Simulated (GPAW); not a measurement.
# NaTiO2 (R-3m) in GPAW: notebook

Aim: see how the results for NaTiO2 move with the level of theory and the settings. Levels: LDA, PBEsol. Tasks: band structure.

Everything below comes from runs of GPAW 26.7.0. Logs are shortened: lines on timing, memory, paths and dates and some standing lists are left out, and cuts for length are marked. The log counts tension as positive stress, the text compression.

### 1 The crystal as given

The structure is trigonal, space group R-3m (No. 166). Conventional cell: a = 3.013 Å, b = 3.013 Å, c = 16.197 Å, α = 90.00°, β = 90.00°, γ = 120.00°. Ti (site symmetry -3m) has 6 O at 2.07 Å as nearest neighbours. Na (site symmetry -3m) has 6 O at 2.35 Å as nearest neighbours. O (site symmetry 3m) is surrounded by 3 Ti at 2.07 Å and 3 Na at 2.35 Å.

The cell comes from a database or a generator and needn't be the stable form of this composition.

### 2 Band structure, LDA

Contents of run.py:

```python
from ase import Atoms
from ase.dft.bandgap import bandgap
from ase.io import write
from ase.units import GPa
from gpaw import GPAW, PW

atoms = Atoms(['Ti', 'Na', 'O', 'O'],
              cell=[[1.50659145, 0.8698309792, 5.3990454898],
                    [-1.50659145, 0.8698309792, 5.3990454898],
                    [0.0, -1.7396619584, 5.3990454898]],
              scaled_positions=[[0.5, 0.5, 0.5],
                                [0.0, 0.0, 0.0],
                                [0.23619639, 0.23619639, 0.23619639],
                                [0.76380361, 0.76380361, 0.76380361]],
              pbc=True)

calc = GPAW(mode=PW(800),
            xc='LDA',
            kpts={'size': (7, 7, 7), 'gamma': True},
            occupations={'name': 'fermi-dirac', 'width': 0.05},
            nbands=29,
            convergence={'density': 1e-05, 'energy': 1e-05},
            maxiter=150,
            txt='gpaw.txt')
atoms.calc = calc
energy = atoms.get_potential_energy()
forces = atoms.get_forces()
stress = atoms.get_stress()
calc.write('gs.gpw')
write('result.traj', atoms)
print(f'Energy: {energy:.6f} eV')
print('Forces (eV/A):')
print(forces.round(4))
print('Stress (GPa):', (stress / GPa).round(3))
print('Fermi level:', round(calc.get_fermi_level(), 4), 'eV')
print(f'Gap: {bandgap(calc)[0]:.4f} eV, direct: {bandgap(calc, direct=True)[0]:.4f} eV')

path = atoms.cell.bandpath('GLB1,BZGX,QFP1Z,LP', npoints=100, eps=1e-4)
bs_calc = calc.fixed_density(kpts=path, symmetry='off', nbands=42,
                             convergence={'bands': 'CBM+6.0', 'eigenstates': 1e-6}, txt='bands.txt')
bs = bs_calc.band_structure()
bs.write('bs.json')
print(f'Gap on the path: {bandgap(bs_calc)[0]:.4f} eV')
```

Potentials or basis: the program's PAW data sets (release 1.2.1) made for this functional, pw.

The run is started by

```bash
$ OMP_NUM_THREADS=1 python run.py
```

gpaw.txt:

```text
__  _  _
 | _ |_)|_||  |
 |__||  | ||/\| - 26.7.0

Input parameters:
  mode=PW(ecut=800.0),
  convergence={'density': 1e-05, 'energy': 1e-05},
  kpts=MonkhorstPack(size=(7, 7, 7), gamma=True),
  maxiter=150,
  nbands=29,
  occupations=Occupations(name='fermi-dirac', width=0.05),
  xc=XC(name='LDA')

Diagonalizing LCAO Hamiltonian
Converting LCAO to pw mode

       O

       Ti

       O

       Na

Atoms  # Å, Bohr magnetons
|   | symbol |         x |        y |         z |    initial magnetic moments |
|---|--------|-----------|----------|-----------|-----------------------------|
| 0 |     Ti |  0.000000 | 0.000000 |  8.098568 | ( 0.0000,  0.0000,  0.0000) |
| 1 |     Na |  0.000000 | 0.000000 |  0.000000 | ( 0.0000,  0.0000,  0.0000) |
| 2 |      O | -0.000000 | 0.000000 |  3.825705 | ( 0.0000,  0.0000,  0.0000) |
| 3 |      O | -0.000000 | 0.000000 | 12.371431 | ( 0.0000,  0.0000,  0.0000) |

Unit cell  # Å
| periodic |         x |         y |        z |  lengths |    angles |
|----------|-----------|-----------|----------|----------|-----------|
|      yes |  1.506591 |  0.869831 | 5.399045 | 5.672399 | 30.805261 |
|      yes | -1.506591 |  0.869831 | 5.399045 | 5.672399 | 30.805261 |
|      yes |  0.000000 | -1.739662 | 5.399045 | 5.672399 | 30.805261 |

Number of symmetries: 12
Symmetry operations  # r_c * U_cc + t_c -> r_c
|    | kind |            matrix            |
|----|------|------------------------------|
|  0 |  E   |  1, 0, 0,  0, 1, 0,  0, 0, 1 |
|  1 |  σ   |  1, 0, 0,  0, 0, 1,  0, 1, 0 |
|  2 |  σ   |  0, 1, 0,  1, 0, 0,  0, 0, 1 |
|  3 |  C3  |  0, 1, 0,  0, 0, 1,  1, 0, 0 |
|  4 |  C3  |  0, 0, 1,  1, 0, 0,  0, 1, 0 |
|  5 |  σ   |  0, 0, 1,  0, 1, 0,  1, 0, 0 |
|  6 |  C2  |  0, 0,-1,  0,-1, 0, -1, 0, 0 |
|  7 |  S6  |  0, 0,-1, -1, 0, 0,  0,-1, 0 |
|  8 |  S6  |  0,-1, 0,  0, 0,-1, -1, 0, 0 |
|  9 |  C2  |  0,-1, 0, -1, 0, 0,  0, 0,-1 |
| 10 |  C2  | -1, 0, 0,  0, 0,-1,  0,-1, 0 |
| 11 |  i   | -1, 0, 0,  0,-1, 0,  0, 0,-1 |

BZ-sampling:
  Number of BZ points: 343
  Number of IBZ points: 44

  Monkhorst-Pack size: [7, 7, 7]
  Monkhorst-Pack shift: [0, 0, 0]

K-points  # in reciprocal-cell coordinates
|     |                                coordinates |     weight |
|-----|--------------------------------------------|------------|
|   0 | (  0.00000000,   0.00000000,   0.00000000) | 0.00291545 |
|   1 | (  0.14285714,   0.00000000,  -0.14285714) | 0.01749271 |
|   2 | (  0.14285714,   0.00000000,   0.00000000) | 0.01749271 |
|   3 | (  0.14285714,   0.14285714,  -0.14285714) | 0.01749271 |
|   4 | (  0.14285714,   0.14285714,   0.00000000) | 0.01749271 |
|   5 | (  0.14285714,   0.14285714,   0.14285714) | 0.00583090 |
|   6 | (  0.28571429,  -0.14285714,  -0.14285714) | 0.01749271 |
|   7 | (  0.28571429,   0.00000000,  -0.28571429) | 0.01749271 |
|   8 | (  0.28571429,   0.00000000,  -0.14285714) | 0.03498542 |
|   9 | (  0.28571429,   0.00000000,   0.00000000) | 0.01749271 |
| ... |                                            |            |
|  43 | (  0.42857143,   0.42857143,   0.42857143) | 0.00583090 |

Plane wave coefficients: 2193
Cutoff: 800.0 eV

Spin-components: 1 (collinear spins)
Bands:           29
Projectors:      21
Spin-degeneracy: 2
Datatype:        complex128

Parallelization:
  kpt:    1
  domain: 1
  band:   1

Density:
  Valence electrons: 31.0
  Components: 1
  Grid points: [40 40 40]
  Charge: 0.0  # |e|

Potential:
  Grid points: [40 40 40]

species:
  Ti:
    name:    Titanium
    Z:       22.0
    valence: 12
    core:    10
    charge:  0.0  # [|e|]
    compensation charges:
      type: gauss
      rc: 0.38  # [Å]
      lmax: 2
    cutoffs:
      filter: 2.23  # [Å]
      core: 1.02  # [Å]
    projectors
    | kind |    occ | energy [eV] | rcut [Å] |
    |------|--------|-------------|----------|
    |   3s |  2.000 |     -62.257 |    1.270 |
    |   4s |  2.000 |      -4.593 |    1.270 |
    |   3p |  6.000 |     -38.791 |    1.058 |
    |   4p |  0.000 |      -1.536 |    1.058 |
    |   3d |  2.000 |      -4.463 |    1.058 |
    |    d |        |      22.748 |    1.058 |

    Using partial waves for Ti as LCAO basis

  Na:
    name:    Sodium
    Z:       11.0
    valence: 7
    core:    4
    charge:  0.0  # [|e|]
    compensation charges:
      type: gauss
      rc: 0.37  # [Å]
      lmax: 2
    cutoffs:
      filter: 2.17  # [Å]
      core: 2.59  # [Å]
    projectors
    | kind |    occ | energy [eV] | rcut [Å] |
    |------|--------|-------------|----------|
    |   3s |  1.000 |      -2.819 |    1.201 |
    |   2p |  6.000 |     -28.826 |    1.217 |
    |   3p |  0.000 |      -0.774 |    1.217 |
    |    s |        |      24.392 |    1.201 |
    |    d |        |       0.000 |    1.238 |

    Using partial waves for Na as LCAO basis

  O:
    name:    Oxygen
    Z:       8.0
    valence: 6
    core:    2
    charge:  0.0  # [|e|]
    compensation charges:
      type: gauss
      rc: 0.21  # [Å]
      lmax: 2
    cutoffs:
      filter: 1.17  # [Å]
      core: 0.83  # [Å]
    projectors
    | kind |    occ | energy [eV] | rcut [Å] |
    |------|--------|-------------|----------|
    |   2s |  2.000 |     -23.752 |    0.688 |
    |   2p |  4.000 |      -9.195 |    0.598 |
    |    s |        |       3.459 |    0.688 |
    |    p |        |      18.016 |    0.598 |
    |    d |        |       0.000 |    0.619 |

    Using partial waves for O as LCAO basis

Reference energy: -31628.473740  # eV

eigensolver:
  PPCG
  Converge bands: occupied
  niter=2

density mixing:
  MSR1-Mixer
  Pratt-step length: 0.05
  Maximum mixing coefficient: 0.75
  Old densities: 10
  SVD Regularization: 0.005
  Good broyden scale: 1.0
  Trust region scale: 1.0
  Backstep threshold: 4.0
  History deletion threshold: 6.0
  Fourier metric: weight=20.0, sigma=0.015

occupation numbers:
  Fermi-Dirac:
    width: 0.0500  # eV

poisson solver:
  ecut: 6400.0  # eV

xc functional:
  name: None

convergence criteria:
- Maximum integral of absolute [dens]ity change: 1e-05 electrons / valence electron
- Maximum [total energy] change in last 3 cyles: 1e-05 eV / valence electron
- Maximum integral of absolute [eigenst]ate change: 4e-08 eV^2 / valence electron
maximum number of iterations: 150

SCF iterations
|iter     | |      energy | eigst |  dens |
|---------|-|-------------|-------|-------|
|iter:   1| |  -34.309504 | +0.08 |       |
|iter:   2| |  -33.302603 | -2.17 | -0.95 |
|iter:   3| |  -31.272971 | -1.26 | -1.02 |
|iter:   4| |  -31.206812 | -2.67 | -1.54 |
|iter:   5| |  -31.188876 | -3.20 | -1.75 |
|iter:   6| |  -31.186461 | -3.85 | -2.14 |
|iter:   7| |  -31.186481 | -5.26 | -3.06 |
|iter:   8| |  -31.186495c| -6.59 | -3.63 |
|iter:   9| |  -31.186493c| -7.96c| -4.30 |
|iter:  10| |  -31.186494c| -8.41c| -5.16c|

Converged in 10 steps
Energy contributions relative to reference atoms: (reference = -31628.473740)

Energy contributions:
  Kinetic:          28.330840
  Coulomb:         -30.401009
  Zero:              0.412584
  External:          0.000000
  Xc:              -29.518062
  Entropy:          -0.021694
  Spinorbit:         0.000000
  ----------------------------
  Free energy:     -31.197340
  Extrapolated:    -31.186494

dipole moment: (0.000000, -0.000000, -15.236017)  # |e|*Ang

Fermi level: 7.496
Eigenvalues  # (at kpt = [0.000, 0.000, 0.000])
| band index |      eig [eV] | occ [0-2] |
|------------|---------------|-----------|
|          0 |       -50.207 |     2.000 |
|        ... |               |           |
|          7 |       -12.673 |     2.000 |
|          8 |       -11.319 |     2.000 |
|          9 |        -0.188 |     2.000 |
|         10 |         1.627 |     2.000 |
|         11 |         1.627 |     2.000 |
|         12 |         3.348 |     2.000 |
[... 8 lines left out ...]
|         21 |        13.397 |     0.000 |
|         22 |        15.355 |     0.000 |
|        ... |               |           |
|         28 |        23.704 |     0.000 |

No gap
No difference between direct/indirect transitions

Forces  # eV/Ang
|        x |        y |        z |
|----------|----------|----------|
| -0.00000 |  0.00000 |  0.00000 |  # Ti   0
| -0.00000 |  0.00000 | -0.00000 |  # Na   1
| -0.00000 | -0.00000 | -0.17229 |  # O    2
|  0.00000 |  0.00000 |  0.17229 |  # O    3

Stress tensor  # eV/Ang^3
|        x |        y |        z |
|----------|----------|----------|
| 0.068250 | 0.000000 | 0.000000 |
| 0.000000 | 0.068250 | 0.000000 |
| 0.000000 | 0.000000 | 0.028174 |

# Writing to gs.gpw (mode='')
```

bands.txt:

```text
Diagonalizing LCAO Hamiltonian
Converting LCAO to pw mode
convergence criteria:
- Maximum integral of absolute [eigenst]ate change: 1e-06 eV^2 / valence electron
maximum number of iterations: 150

SCF iterations
|iter     | |      energy | eigst |  dens |
|---------|-|-------------|-------|-------|
|iter:   1| |             | +0.73 |       |
[... 105 lines left out ...]
         [ 0.50987592,  0.50987592,  0.48024816],
         [ 0.5       ,  0.5       ,  0.5       ],
         [ 0.5       ,  0.        ,  0.        ],
         [ 0.56320588,  0.06839706,  0.06839706],
         [ 0.62641177,  0.13679412,  0.13679412],
         [ 0.68961765,  0.20519118,  0.20519118],
         [ 0.75282353,  0.27358823,  0.27358823],
         [ 0.81602941,  0.34198529,  0.34198529]])),
  maxiter=150,
  nbands=42,
  occupations=Occupations(name='fermi-dirac', width=0.05),
  symmetry=Symmetry(point_group=False, time_reversal=False),
  xc=XC(name='LDA')
```

Wall time 5 min (1 thread of Arm Neoverse V2, shared host); peak memory 0.6 GiB.

Results:

```
Free energy             : -31.1973 eV
Pressure                : -8.8 GPa
Largest force           : 0.172 eV/Å
Band gap along the path : none (metal or under the smearing width)
```

Forces on the atoms (eV/Å):
```
Ti   0.000  0.000  0.000
Na   0.000  0.000  0.000
O    0.000  0.000 -0.172
O    0.000  0.000  0.172
```

Levels at the corners of the path, in eV from the Fermi level:
```csv
point,band 13,band 14,band 15,band 16,band 17,band 18
Γ,-4.15,-3.70,-3.70,0.18,0.18,0.82
L,-5.64,-4.91,-4.49,-0.45,1.45,1.52
B1,-5.46,-5.28,-4.92,0.55,0.92,1.13
B,-5.46,-5.28,-4.92,0.55,0.92,1.13
Z,-5.44,-3.77,-3.77,0.19,0.19,0.88
Γ,-4.15,-3.70,-3.70,0.18,0.18,0.82
X,-5.40,-5.31,-4.96,0.58,1.01,1.04
Q,-5.40,-5.31,-4.96,0.58,1.01,1.04
F,-5.51,-4.65,-4.50,-0.73,1.45,1.54
P1,-5.54,-4.69,-4.50,-0.67,1.44,1.52
Z,-5.44,-3.77,-3.77,0.19,0.19,0.88
L,-5.64,-4.91,-4.49,-0.45,1.45,1.52
P,-5.54,-4.69,-4.50,-0.67,1.44,1.52
```

Caveat: an odd number of electrons without spin polarisation forces a metal; a magnetic or distorted state may lie lower; semilocal functionals often make such compounds metallic where correlation or magnetic order opens a gap, which also shifts bond lengths; the program warned that so skewed a cell can give wrong results.

### 3 Band structure, PBEsol

run.py, as its differences from that of step 2:

```diff
@@ -4,3 +4,5 @@
 from ase.units import GPa
-from gpaw import GPAW, PW
+from gpaw import GPAW, PW, setup_paths
+
+setup_paths.insert(0, '.')
 
@@ -17,3 +19,3 @@
 calc = GPAW(mode=PW(800),
-            xc='LDA',
+            xc='PBEsol',
             kpts={'size': (7, 7, 7), 'gamma': True},
```

Potentials or basis: PAW data sets generated in the run's folder for this functional, pw.

The run is started by

```bash
$ gpaw-setup -f PBEsol Na O Ti
$ OMP_NUM_THREADS=1 python run.py
```

Wall time 5 min (1 thread of Arm Neoverse V2, shared host); peak memory 0.6 GiB.

It converged, with:

- Free energy: -29.5033 eV
- Pressure: -2.9 GPa
- Band gap along the path: none (metal or under the smearing width)

Forces on the atoms (eV/Å):
```
Ti   0.000  0.000  0.000
Na   0.000  0.000  0.000
O    0.000  0.000  0.002
O    0.000  0.000 -0.002
```

Stress tensor (GPa, compression positive):
```
-5.16  0.00  0.00
 0.00 -5.16  0.00
 0.00  0.00  1.66
```

Levels at the corners of the path, in eV from the Fermi level:
```csv
point,band 12,band 13,band 14,band 15,band 16,band 17,band 18,band 19
Γ,-5.90,-4.19,-3.74,-3.74,0.19,0.19,0.83,1.96
L,-5.85,-5.67,-4.95,-4.54,-0.46,1.46,1.53,3.15
B1,-6.20,-5.49,-5.32,-4.96,0.56,0.93,1.14,3.18
B,-6.20,-5.49,-5.32,-4.96,0.56,0.93,1.14,3.18
Z,-5.86,-5.45,-3.81,-3.81,0.20,0.20,0.87,3.08
Γ,-5.90,-4.19,-3.74,-3.74,0.19,0.19,0.83,1.96
X,-6.27,-5.44,-5.35,-5.00,0.59,1.01,1.05,3.18
Q,-6.27,-5.44,-5.35,-5.00,0.59,1.01,1.05,3.18
F,-5.66,-5.55,-4.69,-4.54,-0.73,1.46,1.54,3.34
P1,-5.66,-5.58,-4.73,-4.54,-0.67,1.45,1.52,3.22
Z,-5.86,-5.45,-3.81,-3.81,0.20,0.20,0.87,3.08
L,-5.85,-5.67,-4.95,-4.54,-0.46,1.46,1.53,3.15
P,-5.66,-5.58,-4.73,-4.54,-0.67,1.45,1.52,3.22
```

Caveat: an odd number of electrons without spin polarisation forces a metal; a magnetic or distorted state may lie lower; semilocal functionals often make such compounds metallic where correlation or magnetic order opens a gap, which also shifts bond lengths; the program warned that so skewed a cell can give wrong results.
